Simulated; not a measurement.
Before relaxation, 1 H2O a cell, tilted, over a bridge Sn-Sn site (Sn, Fd-3m (No. 227), (1 1 0) face):

```xyz
15
Lattice="9.2964 0.0000 0.0000 0.0000 6.5736 0.0000 0.0000 0.0000 24.1454" Properties=species:S:1:pos:R:3 pbc="T T T"
Sn    2.3241    0.0000    8.0000
Sn    6.9723    0.0000    8.0000
Sn    4.6482    1.6434    8.0000
Sn    0.0000    1.6434    8.0000
Sn    4.6482    3.2786   10.3421
Sn    0.0000    3.2786   10.3421
Sn    6.9723    4.9383   10.3421
Sn    2.3241    4.9383   10.3421
Sn    6.9723    0.0212   12.6694
Sn    2.3241    0.0212   12.6694
Sn    0.0000    1.6222   12.6694
Sn    4.6482    1.6222   12.6694
O     7.5338    1.6804   15.1030
H     6.9392    2.0802   15.7866
H     6.9723    1.6222   14.2894
```

Method: DFT PBE+D3(BJ), scalar-relativistic, plane waves, PAW. Cutoff 420 eV; k points 2×3×1 on the computed 15-atom cell (Γ-centred); Gaussian smearing, width 0.10 eV; no spin polarisation. The cell repeats along c with a dipole correction in the vacuum.

Atoms 1, 2, 3, 4 (counted from 1) are held. The cell is fixed. Force threshold 0.04 eV/Å.

Task: Where does it end?

Result: The energy falls by 2.229 eV in 62 steps, to:

```
Sn O H
1.0
     9.29642    0.00000    0.00000
     0.00000    6.57356    0.00000
     0.00000    0.00000   24.14541
Sn O H
12 1 2
Direct
  0.25000 0.00000 0.33133
  0.75000 0.00000 0.33133
  0.50000 0.25000 0.33133
  0.00000 0.25000 0.33133
  0.21414 0.32428 0.43026
  0.88752 0.62725 0.38756
  0.57277 0.48531 0.43350
  0.17622 0.77497 0.43382
  0.51518 0.94363 0.43109
  0.10952 0.05993 0.52602
  0.85371 0.20912 0.45045
  0.43917 0.23055 0.52364
  0.89715 0.54516 0.54491
  0.96243 0.63324 0.52414
  0.80561 0.61656 0.54311
```

The end is the local minimum or symmetric point that this start leads to. Slab atoms move by up to 3.2 Å, so the face has restacked or been rebuilt, and the fall in energy includes that. The slab is only 4.6 Å thick, so the energy isn't converged with thickness.

An atom lies near a switch of its D3 coefficient C6 between reference coordination numbers, so the dispersion energy changes steeply there and can make or shift the minimum.

Cost: 1 run of about 38 core-minutes, on Intel Xeon 6975P-C (Granite Rapids) (shared hosts).